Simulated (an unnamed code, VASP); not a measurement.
**MgS: VASP beside the unnamed code**

```xyz
4
Lattice="4.0288 0.0000 0.0000 -2.0144 3.4890 0.0000 0.0000 0.0000 6.4152" Properties=species:S:1:pos:R:3 pbc="T T T"
Mg    2.0144    1.1630    3.1836
Mg    0.0000    2.3260    6.3912
S     0.0000    2.3260    2.4297
S     2.0144    1.1630    5.6373
```

The cell comes from a database or a generator and needn't be the stable form of this composition.

Alike in both runs: functional PBEsol; k mesh 6 × 6 × 4; occupations gaussian, width 0.02 eV; no spin polarisation.

The unnamed code relaxed the structure, and its values are those at the end. VASP's run is a single point on that final structure, the one shown.

```csv
,VASP,unnamed code
version,VASP 6.6.1,unnamed code
potentials or method,"VASP PAW PBE potentials, release 64 (Mg, S)","scalar-relativistic, plane waves, PAW"
plane-wave cutoff (eV),520,420
valence electrons in the cell,16,32
```

```csv
,VASP,unnamed code,unnamed code less VASP
gap on the k mesh at the Fermi level (eV),3.30,3.30,-0.002
least direct gap on the mesh (eV),3.30,3.30,-0.002
pressure (GPa),-0.1,0.0,+0.09
```

The two sets of potentials don't hold the same shells in valence.

Caveats: the PAW data sets were made with another functional, which shifts forces and pressure a little (VASP). Expect the measured gap to be larger: semilocal functionals such as PBEsol lack the derivative discontinuity.

Time and hardware:

- unnamed code: 13 s of wall time on 1 thread of an Intel Xeon Platinum 8175M (Skylake/Cascade Lake), started by `dft run input.yaml --threads 1 --pin off --max-ram 2560MiB --backend cpu --events-out ev --progress --plain --runs-dir out`.

Each run was timed once on a host shared with other jobs, which can slow it. The unnamed code's time covers its whole relaxation, of 4 steps. The unnamed code was a development build.
